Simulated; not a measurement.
The system is CrBr2.

```xyz
3
Lattice="3.7447 -1.8311 0.0000 3.7447 1.8311 0.0000 -0.7268 0.0000 6.4659" Properties=species:S:1:pos:R:3 pbc="T T T"
Br    2.0956    0.0000    4.9579
Br    4.6669    0.0000    1.5080
Cr    0.0000    0.0000    0.0000
```

The cell is a database's computed one.

Base run:

```yaml
Program: an electronic-structure code
Functional: PBEsol
Potentials_or_basis: built-in PAW
Cutoff: "420 eV (not typed: the program's choice for these potentials)"
k_mesh: 8 × 8 × 4
Occupations: fermi-dirac, width 0.05 eV
Spin: collinear spin, ferromagnetic start
Starting_moments: "[0.0, 0.0, 3.0] μB"
```

Its results: band gap on the k mesh 0.40 eV, indirect (least direct gap 0.61 eV); pressure -2.4 GPa; net moment 4.00 μB per cell; site moments Br -0.02; Cr +3.50 μB; largest force 0.395 eV/Å.

Task: The run is repeated on the same cell with these changes: functional from PBEsol to PBE; k mesh from 8 × 8 × 4 to 5 × 5 × 3. What comes out?

Result: Band gap on the k mesh 0.60 eV, indirect (least direct gap 0.74 eV); pressure -0.2 GPa; net moment 4.00 μB per cell; site moments Br -0.02; Cr +3.51 μB; largest force 0.136 eV/Å.

Several settings changed at once, so the effect can't be laid on one alone.

Caveats: this functional lacks dispersion, which binds the layers, so the pressure and a relaxed spacing across them are unreliable; the PAW data sets come from PBE, with cores solved anew for the run's functional, which leaves a small shift of forces and pressure (some runs); odd divisions of the mesh miss points on the zone boundary, where band edges often lie, so the gap on the mesh can be too wide (some runs).

Wall time of the runs with 3 atoms in the input: PBE single point, 2.7 s; PBEsol band structure, 9.8 s. They ran on 2 threads of Intel Xeon Platinum 8581C (Emerald Rapids). Launch command: `dft run input.yaml --threads 2 --pin off --max-ram 5120MiB --backend cpu --events-out ev --progress --plain --runs-dir out`. This isn't a like-for-like benchmark. The hosts were shared with other jobs. The program was a development build.
